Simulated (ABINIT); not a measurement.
A run of ABINIT 10.8.3 (patched build) is set up as follows.

Contents of run.abi:

```
# Pseudopotentials
pp_dirpath "./"
pseudos "Ce.GGA_PBE-JTH.xml, K.GGA_PBE-JTH.xml, S.GGA_PBE-JTH.xml"

# Structure
acell 3*1.0
rprim
     4.0022862672     2.3107210538    13.8423885615
    -4.0022862672     2.3107210538    13.8423885615
     0.0000000000    -4.6214421075    13.8423885615
ntypat 3
znucl 58 19 16
natom 4
typat 1 2 3 3
xcart
     0.0000000000     0.0000000000     0.0000000000
     0.0000000000     0.0000000000    10.9876148568
     0.0000000000     0.0000000000    16.1763639043
     0.0000000000     0.0000000000     5.7988658093 Angstrom

# Plane-wave basis
ecut 544.227725 eV
pawecutdg 40.0
pawxcdev 0

# k points
kptopt 1
ngkpt 7 7 7
nshiftk 1
shiftk 0.0 0.0 0.0

# Exchange and correlation
ixc -116133

# Bands and occupations
nband 24
occopt 3
tsmear 0.05 eV

# Spin
nsppol 2
spinat
     0.0000000000     0.0000000000     2.5000000000
     0.0000000000     0.0000000000     0.0000000000
     0.0000000000     0.0000000000     0.0000000000
     0.0000000000     0.0000000000     0.0000000000

# SCF cycle
nstep 100
tolvrs 1.0e-9

# Output
iomode 3
prtwf 0
prteig 0
prtebands 0
prtden 1
prtvha 1
prtvclmb 1
prtpot 1
```

Potentials or basis: JTH PAW PBE v2.0.

Command:

```bash
$ mpirun --bind-to none -np 4 abinit run.abi > log 2>&1
```

Question: Estimate the pressure.

Answer: -2.3 GPa.

Question: Estimate the net moment.

Answer: 1.00 μB per cell.

Question: What does it give for the largest force?

Answer: 0.258 eV/Å.

Stress tensor (GPa, compression positive):
```
-2.51  0.00  0.00
 0.00 -2.51  0.00
 0.00  0.00 -1.85
```

Caveat: the magnetic or orbital state may not be the lowest; the PAW data sets were made with another functional, which shifts forces and pressure a little. The state reached can hang on the start; a lower one may exist.

The PBEsol single point behind this (4 atoms in its input) took 6.7 min of wall time on 4 MPI ranks of Intel Xeon Platinum 8488C (Sapphire Rapids). The host was shared with other jobs.
